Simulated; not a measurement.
# MgO2: moving Mg off its site

MgO2, R-3m, a = 3.168 Å, c = 10.372 Å. The structure is a Materials Project entry; whether it is the stable form wasn't checked. The program: PBEsol, PAW, 420 eV, Γ-centred 6×6×6 mesh on 12 atoms, Gaussian smearing 0.05 eV; no spin polarisation.

```
CELL_PARAMETERS angstrom
-3.16765 -1.82884 3.45737
3.16765 -1.82884 3.45737
0.00000 3.65768 3.45737
ATOMIC_POSITIONS crystal
Mg 0.00000 0.00000 0.00000
Mg 0.50000 0.50000 0.00000
Mg 0.50000 0.00000 0.50000
Mg 0.00000 0.50000 0.50000
O 0.42914 0.42914 0.42914
O 0.92914 0.92914 0.42914
O 0.92914 0.42914 0.92914
O 0.42914 0.92914 0.92914
O 0.57086 0.57086 0.57086
O 0.07086 0.07086 0.57086
O 0.07086 0.57086 0.07086
O 0.57086 0.07086 0.07086
```

Atom 1 (Mg) moves by x along the unit vector (1.000, 0.000, 0.000), with its periodic images; all else is held. y is the free energy of the cell over the start, F the force along the path summed over the moved atoms. Symmetry makes y even in x.

| x (Å) | y (meV) | F (eV/Å) |
| --- | --- | --- |
| -0.600 | 2502.2 | 9.66 |
| -0.200 | 233.7 | 2.40 |
| 0.000 | 0.0 | 0.00 |
| 0.100 | 57.3 | -1.15 |
| 0.300 | 542.8 | -3.82 |
| 0.400 | 1006.0 | -5.49 |
| 0.500 | ? | ? |

Problem. Fit y = c2 x² + c4 x⁴ to the energies of the other rows, give the force constant, and predict energy and force of the missing row.

Solution. Least squares on the rows shown. y = 5740.8 x² + 3362.0 x⁴. The force constant is 2 c2 = 11.5 eV/Å² (for all images moving together, not for a lone atom). The force −dy/dx at the missing row is -7.42 eV/Å (computed -7.43). At x = 0.500 the fit asked for gives 1645.3 meV. The run gave 1649.7 meV, so the fit is 4.4 meV too low, a small miss on the scale of the series.

Cost: 7 runs of about 2.6 core-minutes in all, on Intel Xeon Platinum 8488C (Sapphire Rapids) (shared hosts).

The energy rises at every computed displacement, so Mg sits in a single well along this line, with no sign of off-centring. The coordinates show oxygen paired into peroxide units, with Mg²⁺ held between their ends. Sideways motion pushes the ion towards two oxygens, and closed-shell repulsion grows faster than the electrostatic attraction. This accounts for both the stiff restoring force and the positive quartic term. Mg²⁺ also lacks the low-lying empty d states that help some transition-metal cations move off centre.

The quartic form describes the energies well, but its slope at the largest displacement is steeper than the computed force of 9.66 eV/Å. Together with the underestimate at 0.500 Å, this suggests a negative higher-order term, probably because the ion is starting to pass between the two oxygens rather than running straight into either. The force constant is therefore better supported than any extrapolation beyond the sampled range, and the curve gives no barrier for Mg migration, which would require a path to another site and relaxation of the surrounding peroxide units.
